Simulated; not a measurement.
**TiH$_{2}$: tetragonal deformation path**

The calculation used an electronic-structure code, DFT r2SCAN, scalar-relativistic, plane waves, PAW. The runs took a 500 eV cutoff, a Γ-centred 24×24×24 mesh and Gaussian smearing (0.15 eV). No spin polarisation. Energies are free energies at this smearing, counted from the undisturbed cell; pressure is positive in compression.

Zero of the scan (as given, not relaxed at this level; it stands at -2.8 GPa, and it needn't be the usual structure):

```yaml
crystal:
  lattice:
    - [-1.59650, 1.59650, 2.13350]
    - [1.59650, -1.59650, 2.13350]
    - [1.59650, 1.59650, -2.13350]
  atoms:
    - { symbol: Ti, position: [0.00000, 0.00000, 0.00000] }
    - { symbol: H, position: [0.75000, 0.25000, 0.50000] }
    - { symbol: H, position: [0.25000, 0.75000, 0.50000] }
```

At fixed volume and fractional coordinates, lengths along (0.000, 0.000, 1.000) are scaled against those across it; ρ is that ratio over its starting value. The cell is metallic on the mesh throughout. At ρ = 1.058 the cell becomes cubic (Fm-3m), and there the slope of the energy vanishes by symmetry.

```tsv
ρ	ΔE (meV/atom)
0.800	75.6
0.850	35.2
0.920	6.4
0.960	0.6
1.000	0.0
1.050	1.4
1.100	0.6
1.200	5.1
1.300	34.1
```

**Question.** Predict the pressure (GPa) at each point.

**Answer.**
| ρ | pressure (GPa) |
| --- | --- |
| 0.800 | -5.9 |
| 0.850 | -4.9 |
| 0.920 | -3.7 |
| 0.960 | -3.2 |
| 1.000 | -2.8 |
| 1.050 | -2.5 |
| 1.100 | -2.6 |
| 1.200 | -3.3 |
| 1.300 | -3.9 |

Cost: 9 runs of about 4.7 core-minutes in all, on Arm Neoverse V1 (shared hosts).